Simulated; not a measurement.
Low-index surfaces of ZnPt, space group P4/mmm (No. 123). Relaxed bulk:

```yaml
crystal:
  lattice:
    - [2.87732, 0.00000, 0.00000]
    - [0.00000, 2.87732, 0.00000]
    - [0.00000, 0.00000, 3.52532]
  atoms:
    - { symbol: Zn, position: [0.50000, 0.50000, 0.50000] }
    - { symbol: Pt, position: [0.00000, 0.00000, 0.00000] }
```

Miller indices refer to the conventional cell, a = 2.877 Å, b = 2.877 Å, c = 3.525 Å, α = 90.00°, β = 90.00°, γ = 90.00°.

Theory: DFT PBE, scalar-relativistic, plane waves, PAW. Cutoff 420 eV, Γ-centred meshes, Gaussian smearing of 0.10 eV, no spin polarisation.

All atoms of each slab relax at the bulk's in-plane cell, with a dipole correction; γ is the mean of a slab's two faces. Bonds are neighbours within 10 % of the shortest distances in the bulk.

Problem. How do these faces compare: (001), ending in Pt and Zn; (101), ending in ZnPt?

Solution. 
| face | planes | thickness (Å) | area (Å²) | cut bonds per Å² | γ as cut (J/m²) | γ relaxed (J/m²) | work function, top (eV) |
| --- | --- | --- | --- | --- | --- | --- | --- |
| (001), ending in Pt and Zn | 6 | 8.8 | 8.28 | 0.483 | 1.83 | 1.78 | 5.51 |
| (101), ending in ZnPt | 5 | 8.9 | 13.09 | 0.458 | 1.32 | 1.26 | 4.93 |

Faces whose slabs rebuild by over 0.8 Å, distort in their middle or lose their symmetry through the k mesh, and polar cuts of insulators, are left out. Of the terminations computed for a plane the cheapest is shown.

The slabs are thin, so differences under about 0.05 J/m² or 0.1 eV aren't settled, and faces are 1×1 cells, without the reconstructions that some real ones have. Spin-orbit coupling is left out, which matters for the bands of heavy elements.

The order follows the density of bonds that each cut crosses: the fewer, the cheaper the face.

The (101) face is clearly cheaper than (001), and relaxation barely changes the gap. Bond density alone gives the order but hardly its size, as 0.458 and 0.483 cut bonds per Å² lie close together while the relaxed energies are 1.26 and 1.78 J/m². The kind of bond probably matters more. Cutting along (001) separates pure Zn and Pt layers and so breaks only the short Zn–Pt contacts, which carry the Pt d–Zn sp bonding that drives ordering in this alloy. The (101) cut also crosses longer Pt–Pt and Zn–Zn contacts, and leaves a mixed layer that corresponds to the close-packed (111) plane of the parent fcc lattice.

The work function of 5.51 eV on (001) suggests that the top face is the Pt one, since electron transfer from Zn to an outer Pt layer gives a dipole that raises the barrier; the Zn face should then lie lower. Because the (001) energy averages two chemically different faces, it doesn't show that each of them costs more than (101).

Wall times, where recorded: PBE single point (4 runs, 2 to 10 atoms), 1 to 23 s each; PBE cell relaxation (2 runs, 2 atoms), 6 to 8.1 s each; PBE relaxation (2 runs, 6 to 10 atoms), 21 s to 2.2 min each. They ran on 2 to 4 threads of AMD EPYC 9B45 (Zen 5) or Arm Neoverse V2. Launch command of the longest: `dft run input.yaml --threads 4 --pin off --max-ram 10240MiB --backend cpu --events-out ev --progress --plain --runs-dir out`. The times give a sense of scale, and aren't a controlled comparison. The hosts were shared with other jobs. The program was a development build.
